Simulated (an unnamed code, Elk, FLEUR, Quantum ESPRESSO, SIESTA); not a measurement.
One calculation of NaF, 5 ways

```
Na F
1.0
     0.00000    2.32000    2.32000
     2.32000    0.00000    2.32000
     2.32000    2.32000    0.00000
Na F
1 1
Direct
  0.00000 0.00000 0.00000
  0.50000 0.50000 0.50000
```

Alike in all runs: task band structure; functional PBEsol; k mesh 10 × 10 × 10; occupations fermi-dirac, width 0.05 eV; no spin polarisation; no spin-orbit coupling. Pressure is positive in compression and, in plane waves, holds the error of the finite cutoff. Gaps are the smaller of the mesh's and the band path's.

| program and potentials | plane-wave cutoff (eV) | notes | band gap (eV) | pressure (GPa) |
| --- | --- | --- | --- | --- |
| SIESTA, files PseudoDojo sr-pbesol-0.4.1-standard, DZP (energy shift 0.003 Ry; two zetas on semicore shells) | - | atomic basis | 6.10 | -0.75 |
| FLEUR, all-electron, FLAPW | - | - | 6.15 | - |
| Elk, all-electron APW+lo | - | - | 6.15 | - |
| unnamed code, all-electron LAPW, scalar-relativistic | - | - | ? | ? |
| Quantum ESPRESSO, PseudoDojo 0.4.1 SR PBEsol standard | 1197 | - | 6.18 | -0.36 |

**Question.** Estimate from the other rows what the run with the unnamed code, all-electron LAPW, scalar-relativistic gave.

**Answer.** Band gap 6.15 eV; pressure -0.32 GPa. The other rows, which needn't bracket it: band gap 6.10 to 6.18; pressure -0.75 to -0.36.

Cost (inputs of 2 atoms): PBEsol band structure in the unnamed code, 6.5 s on one thread. The hosts were shared, so the times are rough. The unnamed code was a development build. Quantum ESPRESSO was version 7.5.
